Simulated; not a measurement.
# BaRh2P2 (I4/mmm): equation of state

The task here is to estimate one member of a computed series from the others.

Method: DFT PBE, scalar-relativistic, plane waves, PAW.

**The structure to begin with**

The structure is tetragonal, space group I4/mmm (No. 139). The conventional cell has a = 3.963 Å, b = 3.963 Å, c = 12.747 Å, α = 90.00°, β = 90.00°, γ = 90.00°. Ba (site symmetry 4/mmm) has 8 P at 3.39 Å and 8 Rh at 3.75 Å as nearest neighbours. P (site symmetry 4mm) has 4 Rh at 2.36 Å and 4 Ba at 3.39 Å as nearest neighbours. Rh (site symmetry -4m2) has 4 P at 2.36 Å as nearest neighbours.

Coordinates:

```cif
data_structure
_symmetry_space_group_name_H-M 'P 1'
_symmetry_Int_Tables_number 1
_cell_length_a 6.9622
_cell_length_b 6.9622
_cell_length_c 6.9622
_cell_angle_alpha 146.932
_cell_angle_beta 146.932
_cell_angle_gamma 47.464
_cell_volume 100.08
loop_
_atom_site_label
_atom_site_type_symbol
_atom_site_fract_x
_atom_site_fract_y
_atom_site_fract_z
_atom_site_occupancy
Ba1 Ba 0.00000 0.00000 0.00000 1
P1 P 0.64922 0.64922 0.00000 1
P2 P 0.35078 0.35078 0.00000 1
Rh1 Rh 0.75000 0.25000 0.50000 1
Rh2 Rh 0.25000 0.75000 0.50000 1
```

An earlier run at PBE left this cell at 20.016 Å³/atom and 0.00 GPa (14×14×14 mesh).

Volume factors to run: 0.980, 1.020, 0.960, 1.040.

The first run:

input.yaml

```yaml
crystal:
  lattice:
    - [-1.9680330869, 1.9680330869, 6.3306748926]
    - [1.9680330869, -1.9680330869, 6.3306748926]
    - [1.9680330869, 1.9680330869, -6.3306748926]
  atoms:
    - { symbol: Ba, position: [0.0, 0.0, 0.0] }
    - { symbol: P, position: [0.6492226881, 0.6492226881, 0.0] }
    - { symbol: P, position: [0.3507773119, 0.3507773119, 0.0] }
    - { symbol: Rh, position: [0.75, 0.25, 0.5] }
    - { symbol: Rh, position: [0.25, 0.75, 0.5] }
basis:
  ecutwfc: 420
  ecutrho_ratio: 4
kpoints:
  mp_grid: { grid: [14, 14, 14] }
hamiltonian:
  xc: pbe
scf:
  occupations: { method: gaussian, width: 0.05 }
output:
  forces: true
  stress: true
  eigenvalues: true
relax:
  f_tol: 0.01
  max_steps: 40
  cell: { stress_tol: 0.1, fix: [volume] }
```

Started as:

```bash
$ dft run input.yaml --threads 2 --pin off --max-ram 5120MiB --backend cpu --events-out ev --progress --plain --runs-dir out
```

Among the steps run: At 0.980 of the relaxed volume; Scaling the volume by 1.020; Scaling the volume by 0.960; At 1.040 of the relaxed volume.

One table of the session follows, with a row left open; its other results are not shown here.

It belongs to the step «The fit». 

| volume (Å³/atom) | energy (meV/atom) | pressure (GPa) |
| --- | --- | --- |
| 19.215 | 9.00 | 3.75 |
| 19.616 | ? | ? |
| 20.016 | 0.00 | 0.00 |
| 20.416 | 2.05 | -1.58 |
| 20.817 | 7.82 | -2.99 |

**Question.** Estimate the row for volume (Å³/atom) = 19.616.

Worked estimate for «energy (meV/atom)». A straight line through the neighbours (19.215, 9.00) and (20.016, 0.00) gives 9.00 + (0.00 − 9.00) × (19.616 − 19.215) / (20.016 − 19.215) = 4.49; a parabola fitted to 3 rows on both sides gives 2.31.

The run gave: energy (meV/atom): 2.16; pressure (GPa): 1.77. In «energy (meV/atom)» the line misses by +2.33 and the parabola by +0.15.

Wall-clock times with 5 atoms in the input, where recorded: PBE fixed-volume relaxation (4 runs), 1.7 to 2 min each; PBE single point, 2.7 min. They ran on 2 threads of Arm Neoverse V1. The times give a sense of scale, and aren't a controlled comparison. The hosts were shared, so the times are rough. The program was a development build.
